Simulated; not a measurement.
## Gap bowing between ZrO₂ and TiO₂

Plane-wave DFT, r2SCAN, scalar-relativistic PAW potentials, cutoff 500 eV, no spin-orbit coupling; no spin polarisation. Ti takes a share x of the Zr sites in ordered cells of 12 atoms, both ends in space group P4_2/nmc (not the usual structure of ZrO₂ or TiO₂); cell and atoms relaxed, the order of lowest energy found at each x, Kohn–Sham gaps over the whole zone.

```csv
x,space group,V (Å³/atom),gap (eV)
0.000,P4_2/nmc,11.301,4.598
0.250,P-43m,10.907,3.925
0.500,P4/nbm,?,?
0.750,P-42m,10.184,2.852
1.000,P4_2/nmc,9.827,2.935
```

**Question.** Fit the bowing parameter and predict the missing row.

**Answer.** With E_g(x) = (1 − x)E_A + xE_B − b x(1 − x), the given alloys yield b = 1.37 eV at x = 0.250, 2.66 eV at x = 0.750; least squares gives b = 2.02 eV. At x = 0.500 the line stands at 3.766 eV and the fit at 3.261 eV; the run gave 3.408 eV. The miss is 147 meV: this row alone gives b = 1.43 eV, so one b doesn't serve. Each small cell has its own order, and the band or valley that sets the gap can change along the series. Another order at x = 0.500 has a gap of 2.807 eV against 3.408 eV, so the order alone moves the gap by 0.60 eV. A linear mix of volumes gives 10.564 Å³/atom against 10.537 (-0.3 %).

Cost: about 15 core-minutes for the runs cited, on Intel Xeon 6975P-C (Granite Rapids) (shared hosts).